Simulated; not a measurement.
# Epitaxial strain in CaCu₅: moduli and critical thickness

Computed with DFT PBE, scalar-relativistic, plane waves, PAW. Run with 420 eV cutoff, 12×12×10 k-mesh, Gaussian smearing of 0.10 eV, no spin polarisation.

Reference structure (relaxed):

```
Ca Cu
1.0
     5.11830    0.00000    0.00000
    -2.55915    4.43257    0.00000
     0.00000    0.00000    4.05319
Ca Cu
1 5
Direct
  0.00000 0.00000 0.00000
  0.33333 0.66667 0.00000
  0.66667 0.33333 0.00000
  0.50000 0.00000 0.50000
  0.50000 0.50000 0.50000
  0.00000 0.50000 0.50000
```

The a-b plane is strained alike in both directions, as on a substrate, while c and the atoms relax within the symmetry that the strain leaves. Stress is positive in compression; energies are free energies at the smearing used, per atom. In a metal the modulus and the response of c depend on the k mesh and the smearing, and in simple metals such as Al they can be off by tens of per cent.

```tsv
strain (%)	c (Å)	σ in plane (GPa)	ΔE (meV/atom)
-3.0	4.1481	4.93	12.89
-2.0	4.1193	2.97	5.40
-1.0	4.0866	1.38	1.30
+0.0	4.0532	-0.01	0.00
+1.0	4.0226	-1.38	1.30
+2.0	3.9970	-2.78	5.32
```

Q: Get the biaxial modulus twice, from the stresses and from the energies of the innermost pair.

A: From stress: M = −Δσ/Δε = (1.38 − (-1.38)) / 0.020 = 138 GPa. Two in-plane directions each store σε/2, so the energy density is Mε²: M = (mean ΔE)/(V ε²) = 1.30 meV / (15.326 Å³ × 0.010²) × 0.16022 GPa Å³/meV = 136 GPa. The two agree.

Q: How well does Mε², with M from the stresses, predict the outermost points?

A: 11.9 meV predicted against 12.9 computed at -3.0 %; 5.3 meV predicted against 5.3 computed at +2.0 %. The departures hold terms beyond second order and the noise of the energies.

Q: How does c respond, and up to what thickness can a film with 1 % or 2 % misfit stay coherent on a thick substrate?

A: c answers with ε_c = −0.79 ε. In an isotropic solid that ratio is 2ν/(1 − ν), so ν = r/(2 + r) = 0.28. A film of thickness h stores Mε²h per area, 13.8 mJ/m² per nm at 1 %. The Matthews–Blakeslee balance for pure edge misfit dislocations, h = b/(8πf(1 + ν)) × (ln(h/b) + 1), with b taken as the in-plane vector a = 5.12 Å, solved by iteration, gives 5.3 nm at f = 1 % and 1.8 nm at 2 %. This is an isotropic estimate in which the moduli cancel; the real Burgers vector, glide system, anisotropy and slow kinetics can shift it by a factor of a few, mostly upward.

Cost: 6 runs of about 16 core-minutes in all, on AMD EPYC 7R43 (Zen 3) (shared hosts).